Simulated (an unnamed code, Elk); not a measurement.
## Se: levels along high-symmetry lines

```xyz
3
Lattice="4.3662 0.0000 0.0000 -2.1831 3.7812 0.0000 0.0000 0.0000 4.9536" Properties=species:S:1:pos:R:3 pbc="T T T"
Se    0.9841    0.0000    1.6512
Se   -0.4921    0.8523    3.3024
Se    1.6910    2.9289    0.0000
```

Atoms are numbered in the order listed.

The conventional cell has a = 4.366 Å, b = 4.366 Å, c = 4.954 Å, α = 90.00°, β = 90.00°, γ = 120.00°. Se (atom 1) has 2 Se at 2.37 Å as nearest neighbours.

The cell is COD entry 9012501, as deposited and not checked against the literature; nothing was relaxed.

Theory: DFT, PBE, all-electron APW+lo, Dirac cores, scalar-relativistic bands with second-variational spin-orbit coupling (Elk 11.2.3 with local patches).

The runs use a Γ-centred 6×6×5 k mesh, Fermi–Dirac smearing of 0.0272 eV, R·Kmax = 8 on the mean sphere radius, lmax = 10, no spin polarisation; the unnamed code's LAPW agrees with Elk's plain run of this crystal within 0.15 eV in the gap (where the two part, Elk's levels and gaps are left out); second-variational spin–orbit splittings of p shells run somewhat low.

Points in fractions of the reciprocal vectors of this cell: Γ (0, 0, 0), M (0.5, 0, 0), K (0.333, 0.333, 0), A (0, 0, 0.5), L (0.5, 0, 0.5), H (0.333, 0.333, 0.5). The path joins them by straight lines in the order Γ–M–K–Γ–A–L–H–A–L; legs that retrace an earlier one aren't tabulated. Energies are in eV from the top of the valence band.

Task: Is there a gap, and where are the band edges?

Result: 1.00 eV, indirect from L (0.5, 0, 0.5) to H (0.333, 0.333, 0.5).

Task: List the levels between -20 and 10 eV at the symmetry points.

Result: 
Γ: -15.88 (×2), -11.76 (×4), -3.93 (×2), -3.90 (×2), -3.72 (×2), -2.08 (×2), -2.06 (×2), -0.44 (×2), 1.79 (×2), 1.91 (×2), 2.17 (×2), 6.15 (×2), 6.48 (×4), 8.40 (×2), 8.68 (×2), 8.75 (×2), 8.76 (×2)
M: -15.40 (×2), -12.26 (×2), -11.72 (×2), -5.19 (×2), -4.75 (×2), -3.48 (×2), -2.93 (×2), -1.81 (×2), -1.03 (×2), 1.91 (×2), 2.30 (×2), 4.08 (×2), 5.26 (×2), 7.67 (×2), 9.70 (×2), 9.75 (×2)
K: -15.33 (×2), -12.04 (×3), -12.03, -5.08, -5.00 (×2), -5.00, -2.89 (×3), -2.78, -2.72 (×2), -1.65 (×2), 2.98, 3.01, 3.07 (×2), 3.70 (×2), 5.87 (×2), 7.66 (×2), 7.71, 7.73, 9.76, 9.79 (×3)
A: -14.72 (×4), -9.51 (×2), -4.91 (×2), -3.43 (×2), -3.42 (×2), -1.61 (×2), -1.53 (×2), -1.15 (×2), 1.15 (×2), 1.17 (×2), 1.31 (×2), 6.26 (×2), 7.24 (×2), 7.25 (×2), 8.55 (×2), 8.90 (×2), 8.92 (×2)
L: -14.43 (×2), -14.28 (×2), -10.58 (×2), -5.94 (×2), -4.48 (×2), -4.27 (×2), -1.96 (×2), -1.40 (×2), 0.00 (×2), 1.61 (×2), 2.67 (×2), 2.96 (×2), 6.25 (×2), 7.93 (×2), 8.97 (×2), 9.39 (×2)
H: -14.31 (×2), -14.31 (×2), -10.66 (×2), -5.78 (×2), -5.03, -5.01, -4.95 (×2), -1.04 (×2), -0.33 (×2), -0.15, -0.12, 1.00 (×2), 2.62, 2.65, 2.74 (×2), 6.64 (×2), 7.95 (×2), 8.60, 8.63 (×2), 8.66

Task: What is the character of the state at the top of the valence band on the path?

Result: Se p 54 %, Se s 4 % inside the spheres, with 41 % between them (or in higher l).

Task: What is the character of the state at the bottom of the conduction band on the path?

Result: Se p 41 %, Se s 11 %, Se d 2 % inside the spheres, with 46 % between them (or in higher l).

Wall-clock times with 3 atoms in the input: unnamed code, 44 s, on one thread of Arm Neoverse N1 (where recorded). The times give a sense of scale. Some hosts were shared, so the times are rough. The unnamed code was a development build.
